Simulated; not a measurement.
Input and command of a calculation (plane waves; scalar-relativistic PAW potentials unless the input names others):

```yaml
crystal:
  lattice:
    - [0.0, 2.3838375406, 2.3838375406]
    - [2.3838375406, 0.0, 2.3838375406]
    - [2.3838375406, 2.3838375406, 0.0]
  atoms:
    - { symbol: Cd, position: [0.0, 0.0, 0.0] }
    - { symbol: O, position: [0.5, 0.5, 0.5] }
basis:
  ecutwfc: 500
kpoints:
  mp_grid: { grid: [16, 16, 16] }
hamiltonian:
  xc: r2scan
scf:
  occupations: { method: gaussian, width: 0.1 }
  max_iter: 80
output:
  forces: true
  eigenvalues: true
  stress: true
ENCUT: 0.3
```

```bash
dft run input.yaml --threads 1 --pin off --max-ram 2560MiB --backend cpu --events-out ev --progress --plain --runs-dir out
```

Question: What will the program do with this input?

Answer: The program refuses it, because of a keyword of another program (ENCUT: not typed → 0.3). Without that key it is accepted.

Abridged log:
```
Error: YAML parse error: error: line 22 column 1: unknown field `ENCUT`, expected one of crystal, accuracy, basis, kpoints, hamiltonian, magnetization, projection, total_charge, correlation, batch, efield, external_charges, scf, relax, neb, saddle, md, ramp, phonons, dielectric, real_time, elastic, magnetic_configurations, gw, evaluate, workflow, output, checkpoint, execution
  --> <input>:22:1
   |
20 |   eigenvalues: true
21 |   stress: true
22 | ENCUT: 0.3
   | ^ unknown field `ENCUT`, expected one of crystal, accuracy, basis, kpoints, hamiltonian, magnetization, projection, total_charge, correlation, batch, efield, external_charges, scf, relax, neb, saddle, md, ramp, phonons, dielectric, real_time, elastic, magnetic_configurations, gw, evaluate, workflow, output, checkpoint, execution
```